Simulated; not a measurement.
# Ge (Germanium): how the settings move a relaxation

Aim: see which settings change the result for Ge (Germanium), by how much, and at what cost.

Method: reference: DFT, PBEsol, PAW with the program's default frozen-core files, scalar-relativistic; relaxation of cell and atoms.

1 further run of the same task is left out (it didn't finish).

## Step 1: Starting point

Symmetry: Fd-3m, No. 227, cubic system. The conventional cell has a = 5.658 Å, b = 5.658 Å, c = 5.658 Å, α = 90.00°, β = 90.00°, γ = 90.00°. Around Ge (site symmetry -43m) lie 4 Ge at 2.45 Å.

As a file:

```
CELL_PARAMETERS angstrom
0.00000 2.82891 2.82891
2.82891 0.00000 2.82891
2.82891 2.82891 0.00000
ATOMIC_POSITIONS crystal
Ge 0.50000 0.50000 0.50000
Ge 0.75000 0.75000 0.75000
```

## Step 2: The reference run

input.yaml reads:

```yaml
crystal:
  lattice:
    - [0.0, 2.82891, 2.82891]
    - [2.82891, 0.0, 2.82891]
    - [2.82891, 2.82891, 0.0]
  atoms:
    - { symbol: Ge, position: [0.5, 0.5, 0.5] }
    - { symbol: Ge, position: [0.75, 0.75, 0.75] }
kpoints:
  mp_grid: { grid: [14, 14, 14] }
scf:
  occupations: { method: fermi_dirac, width: 0.08 }
hamiltonian:
  xc: pbesol
  pseudopotentials: { kind: paw }
relax:
  f_tol: 0.002
  max_steps: 80
  cell: {}
output:
  forces: true
  stress: true
```

Command:

```sh
dft run input.yaml --threads 1 --pin off --max-ram 2560MiB --backend cpu --events-out ev --progress --plain --runs-dir out
```

## Step 3: Variant: ecutwfc 22.0 Ry

Changes to input.yaml since step 2:

```diff
@@ -22 +22,3 @@
   stress: true
+basis:
+  ecutwfc: "22.0 Ry"
```

Before running it: what results should come out? Wanted: for each run, ending; energy change; pressure; gap; force.

The runs gave:

| run | ending | energy change | pressure (GPa) | gap (eV) | force (eV/Å) | cycles | time |
| --- | --- | --- | --- | --- | --- | --- | --- |
| reference | converged | 0 | 0.0 | 0.00 | 0.00 | 23 | 16 s |
| 1: ecutwfc 22.0 Ry | converged | +134.7 meV/atom | 0.0 | 0.00 | 0.00 | 51 | 23 s |

Changing the cutoff moves the energy by +134.7 meV/atom, and the final volume goes from 45.72 to 45.62 Å³. The log warns that the cutoff is under what these potentials recommend, so the shift is basis error. Cost: 51 SCF cycles against 23, 23 s against 16 s. Run 1 ran under the cutoff that the potentials recommend, as the log warns, so basis error is mixed into its values.

**Sources of the measured values.**

The values are for bulk germanium in the cubic diamond structure (Fd-3m); all but the Raman line are taken from reference works and serve as general guides rather than fine tests. The room-temperature lattice constant is 0.5658 nm [5] and the density at 298 K is 5.3234 g/cm³ [6]; the two agree to within 0.1%. At room temperature the linear thermal expansion coefficient is 5.8 × 10⁻⁶ /K and the specific heat is 0.31 J/(g K) [7]. The room-temperature elastic constants are C11 = 1.289, C12 = 0.483 and C44 = 0.671, in units of 10¹² dyn/cm² [3]. Coherent inelastic neutron scattering at room temperature puts the zone-centre optical phonon at 9.02 ± 0.02 THz [1]. Micro-Raman scattering with 488 nm excitation gives 301 cm⁻¹ for the same mode in a bulk reference sample [8], which agrees within the neutron uncertainty. At X the neutron frequencies are 2.38 ± 0.02 THz (TA), 7.14 ± 0.02 THz (the degenerate LA/LO mode) and 8.17 ± 0.03 THz (TO) [1]. At L they are 1.87 ± 0.02 THz (TA), 6.63 ± 0.04 THz (LA), 7.27 ± 0.02 THz (the optical mode of L1 symmetry) and 8.55 ± 0.03 THz (TO) [1].

The fundamental gap is indirect, from Γ8 to L6, and magnetotransmission at 1.5 K gives 0.744 ± 0.001 eV [4]. The 1S indirect exciton, measured at 2.1 and 5.1 K, lies at 0.74046 ± 0.00003 eV [4], lower by the exciton binding energy of roughly 4 meV, so it is not itself the band gap. The direct gap at Γ, from magnetoabsorption, is 0.898 ± 0.001 eV at 1.5 K and 0.805 ± 0.001 eV at 293 K [4], a fall of 0.093 eV on warming. Electroreflectance at 10 K gives a valence-band spin-orbit splitting of 0.297 eV [4]. A static calculation without spin-orbit coupling misses the rise of the valence-band top by a third of this splitting, about 0.1 eV, as well as the zero-point lowering of the gaps, and both omissions make its gaps larger. The pressure coefficients are 5 × 10⁻⁶ eV cm²/kgf for the indirect gap and 12 × 10⁻⁶ eV cm²/kgf for the direct gap [9], or about 0.05 and 0.12 eV/GPa. The static dielectric constant at room temperature is 16.0 [7].

Cyclotron and magnetophonon resonance over 30–100 K give electron masses at the L minimum of 0.0807 ± 0.0008 m0 (transverse) and 1.57 ± 0.03 m0 (longitudinal) [2]. At 30 K the electron mass at Γ is 0.0380 ± 0.0005 m0 from piezomagnetoreflectance, and the split-off hole mass is 0.095 ± 0.007 m0 from piezomagnetoabsorption [2]. Cyclotron resonance at 4 K, with the field along [100], [110] and [111] in turn, gives heavy-hole masses of 0.284 ± 0.001, 0.352 ± 0.004 and 0.376 ± 0.001 m0, and light-hole masses of 0.0438 ± 0.0003, 0.0430 ± 0.0003 and 0.0426 ± 0.0002 m0 [2]. These hole masses describe orbits around the field direction, not the band curvature along it.

Sources

[1] a printed reference work, on heat capacities and phonon frequencies of group IV semiconductors
[2] a printed reference work, on effective masses and transport in group IV semiconductors
[3] a printed reference work, on silicon and semiconductor properties for mechanical sensors
[4] a printed reference work, on band gaps and excitons of Group IV semiconductors
[5] a printed reference work, on introduction to compound semiconductors and their properties
[6] a printed reference work, on unit conversions and silicon and germanium properties
[7] a printed reference work, on semiconductor property tables for germanium, silicon, gallium arsenide
[8] "Defect-free high Sn-content GeSn on insulator grown by rapid melting growth" (2016, doi:10.1038/srep38386)
[9] a printed reference work, on pressure dependence of semiconductor energy gaps

Hardware used for the timed runs behind this: one thread of Intel Xeon Platinum 8259CL (Skylake/Cascade Lake). The hosts were shared, and the program was a development build.
